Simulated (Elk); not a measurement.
## TiCo (Pm-3m): Fourier components of the computed spin density

```
CELL_PARAMETERS angstrom
2.98611 0.00000 0.00000
0.00000 2.98611 0.00000
0.00000 0.00000 2.98611
ATOMIC_POSITIONS crystal
Ti 0.00000 0.00000 0.00000
Co 0.50000 0.50000 0.50000
```

The source of the geometry is a structure from the Materials Project; atoms and cell stay fixed.

Settings: LDA, 11×11×11 k mesh, Fermi–Dirac smearing of 0.03 eV. Elk is version 11.2.3 with local patches, all-electron APW+lo. Site moments are integrated in spheres about the atoms. Seed fields start moments on Co2↑.

Site moments (μB): Ti1 -0.02, Co2 0.34. Cell moment 0.30 μB.

F_M is the Fourier component of the spin density over the cell (no orbital part, no thermal factor), F_c that of the electron density; indices refer to the reciprocal vectors of the cell shown.

```tsv
h k l	equivalent reflections	sin θ/λ (1/Å)	size of F_M (μB/cell)	size of F_c (e/cell)
0 0 0	1	0.000	0.304	49.00
-1 0 0	6	0.167	0.293	5.40
1 -1 0	12	0.237	0.221	34.48
-1 -1 -1	8	0.290	0.179	4.49
0 0 -2	6	0.335	0.152	28.71
-1 -2 0	24	0.374	0.130	3.94
1 -2 1	24	0.410	0.100	25.05
0 2 -2	12	0.474	0.071	22.38
0 -3 0	6	0.502	0.095	2.98
-1 2 -2	24	0.502	0.053	3.02
3 1 0	24	0.529	0.068	20.33
1 -3 1	24	0.555	?	2.61
-2 2 2	8	0.580	0.024	18.93
-3 2 0	24	0.604	0.034	2.28
-3 1 2	48	0.627	0.024	?
0 -4 0	6	0.670	0.051	16.69
2 -2 -3	24	0.690	0.002	?
4 -1 0	24	0.690	0.044	1.74
1 1 4	24	0.710	0.031	15.98
-3 0 -3	12	0.710	0.010	16.03
-1 -3 3	24	0.730	0.002	1.59
0 -2 -4	24	0.749	0.018	15.37
-1 -4 2	48	0.767	0.011	1.42
-3 -2 -3	24	0.785	0.009	14.89
4 2 2	24	0.820	0.002	14.40
3 0 4	24	0.837	0.001	1.21
```

Q: What belongs in the row "2 -2 -3", column "size of F_c (e/cell)"?

A: 1.78.

Q: Fill in "size of F_c (e/cell)" for the row "-3 1 2".

A: 17.73.

Q: Fill in "size of F_M (μB/cell)" for the row "1 -3 1".

A: 0.055.

Q: One atom carries nearly all of the moment. What form factor |F_M|/|F_M(000)| does (0 0 -2) give?

A: 0.50 at sin θ/λ = 0.335 1/Å.

Elk makes no search for lower states. These are results for the start and cell typed. The real compound can order otherwise, in a larger cell, or not at all, since semilocal functionals at zero temperature often overstate magnetism.

The Elk run behind this (2 atoms in its input) took 84 s on 2 threads of Intel Xeon Platinum 8259CL (Skylake/Cascade Lake). The command was `OMP_NUM_THREADS=2 elk`. The host was shared with other jobs.
